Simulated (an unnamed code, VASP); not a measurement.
Given: the input of a run of the unnamed code on InAs.

input.yaml

```yaml
crystal:
  lattice:
    - [4.3113997005, 0.0, 0.0]
    - [-2.1556998503, 3.7337816665, 0.0]
    - [0.0, 0.0, 7.08878558]
  atoms:
    - { symbol: In, position: [0.3333333333, 0.6666666667, 0.00058814] }
    - { symbol: In, position: [0.6666666667, 0.3333333333, 0.50058814] }
    - { symbol: As, position: [0.3333333333, 0.6666666667, 0.37491186] }
    - { symbol: As, position: [0.6666666667, 0.3333333333, 0.87491186] }
hamiltonian:
  xc: pbe
  pseudopotentials: { kind: paw }
  dispersion: d3bj
kpoints:
  mp_grid: { grid: [7, 7, 4] }
scf:
  occupations: { method: fermi_dirac, width: 0.05 }
output:
  forces: true
  stress: true
relax:
  f_tol: 0.01
  max_steps: 40
  cell: { stress_tol: 0.05 }
```

Potentials or basis: unnamed-code PAW.

Launch:

```sh
$ dft run input.yaml --threads 2 --pin off --max-ram 5632MiB --backend cpu --events-out ev --progress --plain --runs-dir out
```

Q: Translate it to VASP 6.6.1. Potentials there: VASP PAW PBE potentials, release 64 (In_d, As).

A: As run (the cutoff follows the program's own potentials):

The input INCAR:

```
  ALGO = Normal
  EDIFF = 1E-6
  EDIFFG = -0.01
  ENCUT = 600
  GGA = PE
  IBRION = 2
  ISIF = 3
  ISMEAR = -1
  IVDW = 12
  LASPH = True
  LCHARG = False
  LREAL = False
  LWAVE = False
  NELM = 80
  NSW = 60
  PREC = Accurate
  SIGMA = 0.05
```

Contents of KPOINTS:

```
k-points
0
Gamma
  7 7 4
```

The input POSCAR:

```
InAs
1.0
    4.3113997005      0.0000000000      0.0000000000
   -2.1556998503      3.7337816665      0.0000000000
    0.0000000000      0.0000000000      7.0887855800
In As
2 2
Direct
    0.3333333333      0.6666666667      0.0005881400
    0.6666666667      0.3333333333      0.5005881400
    0.3333333333      0.6666666667      0.3749118600
    0.6666666667      0.3333333333      0.8749118600
```

Potentials or basis: VASP PAW PBE potentials, release 64 (In_d, As).

The run is started by

```sh
$ cat potpaw_PBE.64/In_d/POTCAR potpaw_PBE.64/As/POTCAR > POTCAR
$ mpirun -np 1 vasp_std > vasp.out
```

Both were run:

|  | VASP | unnamed code | unnamed code less VASP |
| --- | --- | --- | --- |
| relaxed volume (Å³/atom) | 28.61 | 28.55 | -0.059 |
| relaxed cell length with the largest relative difference (Å) | 4.316 | 4.312 | -0.0042 |

The two sets of potentials don't hold the same shells in valence.

Caveats: pairwise dispersion overbinds metals, which lowers pressure and volume (VASP).

Cost of the runs:

|  | unnamed code | VASP |
| --- | --- | --- |
| wall time | 19 s | not given |
| run on | 2 threads | 1 core |
| processor | Intel Xeon at 2.5 GHz (Skylake/Cascade Lake) | Intel Xeon Platinum 8488C (Sapphire Rapids) |
| launch command | `dft run input.yaml --threads 2 --pin off --max-ram 5632MiB --backend cpu --events-out ev --progress --plain --runs-dir out` | `mpirun -np 1 vasp_std > vasp.out` |

Each time is that of a single run on a shared host, so it is rough. The unnamed code's time covers its whole relaxation, of 3 steps. The unnamed code was a development build. These times show the scale of the cost.
